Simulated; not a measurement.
**Ni: the effect of functional**

The system is Ni.

```
CELL_PARAMETERS angstrom
0.00000 1.76044 1.76044
1.76044 0.00000 1.76044
1.76044 1.76044 0.00000
ATOMIC_POSITIONS crystal
Ni 0.00000 0.00000 0.00000
```

The cell isn't the ideal one: volume scaled by 1.04.

Alike in all runs:

| Property | Result |
| --- | --- |
| Program | unnamed code |
| Task | single point |
| Potentials or basis | all-electron LAPW, scalar-relativistic |
| Cutoff | 310 eV (chosen from the basis error) |
| Basis error allowed | 0.001 eV/atom |
| k mesh | 13 × 13 × 13 |
| Occupations | fermi-dirac, width 0.05 eV |
| Spin | collinear spin, ferromagnetic start |
| Starting moments | [1.0] μB |

| functional | pressure (GPa) | moment (μB) |
| --- | --- | --- |
| LDA | -17.6 | 0.62 |
| PBEsol | ? | ? |
| r2SCAN | -7.2 | 0.76 |

Problem. What does the run with functional PBEsol give?

Solution. Pressure -10.2 GPa; moment 0.63 μB.

Wall times: LDA single point, 7.2 s; PBEsol single point, 7.3 s; r2SCAN single point, 16 s. They ran on 2 threads of Intel Xeon Platinum 8488C (Sapphire Rapids). Each time covers all that its run computed. The hosts were shared, so the times are rough. The program was a development build.
